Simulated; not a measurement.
## GeSe$_{2}$: a fit and a missing row

GeSe$_{2}$, I-42d, a = 6.042 Å, c = 9.703 Å. This isn't the usual stable structure of the compound. The program: PBE, PAW, 420 eV, Γ-centred 6×6×6 mesh on 6 atoms, Gaussian smearing 0.02 eV; no spin polarisation. Shape and atoms are relaxed at each volume; pressure is positive in compression.

```tsv
V (Å³/atom)	P (GPa)
27.750	1.04
28.636	0.55
29.522	0.00
30.407	?
31.293	-0.71
```

Task: Take V0 = 29.522 Å³/atom, fit the third-order Birch–Murnaghan form to the other rows, and predict the missing pressure.

Result: With the Eulerian strain f = ½[(V0/V)^(2/3) − 1] and y = P/[3f(1 + 2f)^(5/2)], the form is the line y = B0 + 1.5 B0 (B0′ − 4) f. Rows (f, y): 0.02106, 14.85; 0.01026, 16.98; -0.01905, 13.69. Means f = 0.004090, y = 15.173; Σ(Δf)² = 0.0008615, ΣΔfΔy = 0.03998; the slope is their ratio. y = 14.98 + 46.41 f GPa, so B0 = 15.0 GPa and B0′ = 4 + 2 × (46.41)/(3 × 14.98) = 6.07. At V = 30.407, f = -0.00975, y = 14.528 and P = -0.40 GPa. The run gave -0.36 GPa, so the fit is 0.04 GPa too low, within the rms miss on the fitted rows (0.05 GPa).

Time and hardware: 8 of the runs behind this (inputs of 6 atoms) took 36 to 69 s of wall time each (median 54 s), on 1 to 4 threads of Arm Neoverse V1 or Intel Xeon 6975P-C (Granite Rapids). The hosts were shared with other jobs. The program was a development build.
